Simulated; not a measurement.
# Varying the input for HC

The reference input for the program (plane-wave DFT with PAW):

```yaml
crystal:
  lattice:
    - [2.5281676507, 0.0, 0.0]
    - [-1.2640838253, 2.1894574105, 0.0]
    - [0.0, 0.0, 4.8734453]
  atoms:
    - { symbol: H, position: [0.33333333, 0.66666667, 0.77382808] }
    - { symbol: H, position: [0.66666667, 0.33333333, 0.22617192] }
    - { symbol: C, position: [0.33333333, 0.66666667, 0.54708427] }
    - { symbol: C, position: [0.66666667, 0.33333333, 0.45291573] }
basis:
  ecutwfc: 420
kpoints:
  mp_grid: { grid: [12, 12, 6] }
hamiltonian:
  xc: pbe
scf:
  occupations: { method: gaussian, width: 0.1 }
output:
  forces: true
  stress: true
  eigenvalues: true
```

Command:

```bash
dft run input.yaml --threads 1 --pin off --max-ram 1331MiB --backend cpu --events-out ev --progress --plain --runs-dir out
```

The run converges in 6 SCF iterations on 100 irreducible k-points: pressure 2.62 GPa, largest force 0.125 eV/Å, gap on the sampled k-points 3.40 eV.

Settings here are deliberately varied, not converged. Each trial's input is given as a difference from the reference's; energies are extrapolated to zero smearing where there is one, and pressure is positive in compression.

Trial 1:

```diff
 basis:
-  ecutwfc: 420
+  ecutwfc: 240
 kpoints:
-  mp_grid: { grid: [12, 12, 6] }
+  mp_grid: { kspacing: 0.38 }
 hamiltonian:
-  xc: pbe
+  xc: r2scan
 scf:
-  occupations: { method: gaussian, width: 0.1 }
+  occupations: { method: tetrahedron }
```

The run converges in 6 SCF iterations on 35 irreducible k-points: pressure 6.43 GPa (unreliable at so low a cutoff), largest force 0.429 eV/Å (unreliable too), gap on the sampled k-points 3.58 eV. It warns that the printed bands weren't solved further after the SCF; that the cutoff lies under the recommended one, 500 eV for these potentials; that forces and stress under tetrahedra may miss the energy's slope.

Trial 2:

```diff
 basis:
-  ecutwfc: 420
+  ecutwfc: 300
+  ecutrho_ratio: 3
 hamiltonian:
+  dispersion: rvv10
 scf:
+  max_iter: 88
```

The program refuses the input:

```text
Error: inconsistent input (hamiltonian.dispersion, hamiltonian.xc): `dispersion: rvv10` has no transferable b for PBE exchange — Sabatini et al. (2013) fitted b=6.3 to rPW86, and the PBE refits of Peng & Perdew (2017) are task-dependent (b=6.6 S22 / b=10.0 layered). Use `xc: {exchange: rpw86 …
```

Next try, with these keys changed back:

```diff
 hamiltonian:
-  dispersion: rvv10
```

The run converges in 6 SCF iterations on 100 irreducible k-points: energy 72.0 meV per atom above the reference, pressure 3.53 GPa, largest force 0.260 eV/Å, gap on the sampled k-points 3.42 eV. It warns that the cutoff lies under the recommended one, 420 eV for these potentials.

Trial 3:

```diff
 basis:
-  ecutwfc: 420
+  ecutwfc: "11 Ha"
 hamiltonian:
+  dispersion: none
```

The run converges in 6 SCF iterations on 100 irreducible k-points: pressure 3.51 GPa, largest force 0.262 eV/Å, gap on the sampled k-points 3.42 eV. It warns that the cutoff lies under the recommended one, 420 eV for these potentials.

Trial 4:

```diff
 basis:
-  ecutwfc: 420
+  ecutwfc: "40 Ry"
 scf:
-  occupations: { method: gaussian, width: 0.1 }
+  occupations: { method: cold, width: "0.01 Ry" }
```

The run converges in 6 SCF iterations on 100 irreducible k-points: energy 2.62 meV per atom below the reference, pressure 2.63 GPa, largest force 0.120 eV/Å, gap on the sampled k-points 3.40 eV.

Trial 5:

```diff
 basis:
-  ecutwfc: 420
+  ecutwfc: 500
 hamiltonian:
-  xc: pbe
+  xc: r2scan
```

The run converges in 6 SCF iterations on 100 irreducible k-points: pressure -0.33 GPa, largest force 0.046 eV/Å, gap on the sampled k-points 3.65 eV.

Trial 6:

```diff
 kpoints:
-  mp_grid: { grid: [12, 12, 6] }
+  mp_grid: { grid: [4, 10, 3], shift: [0.25, 0.25, 0.25] }
+  band_path: { path: [VBM, CBM], npoints: 5 }
 hamiltonian:
-  xc: pbe
+  xc: rpbe
 scf:
-  occupations: { method: gaussian, width: 0.1 }
+  occupations: { method: fermi_dirac, width: "1000 K" }
```

The run converges in 6 SCF iterations on 120 irreducible k-points: pressure 5.53 GPa, largest force 0.118 eV/Å, gap on the sampled k-points 4.19 eV. It warns that the mesh lowers the symmetry. Forces of RPBE on these PAW sets can be off by 10 %.

Wall times with 4 atoms in the input, where recorded: PBE single point (4 runs), 0.77 to 1.5 s each; r2SCAN single point (2 runs), 0.73 to 2.3 s each; RPBE single point, 3.1 s. They ran on one thread (processor not recorded). Each time covers all that its run computed. The program was a development build.
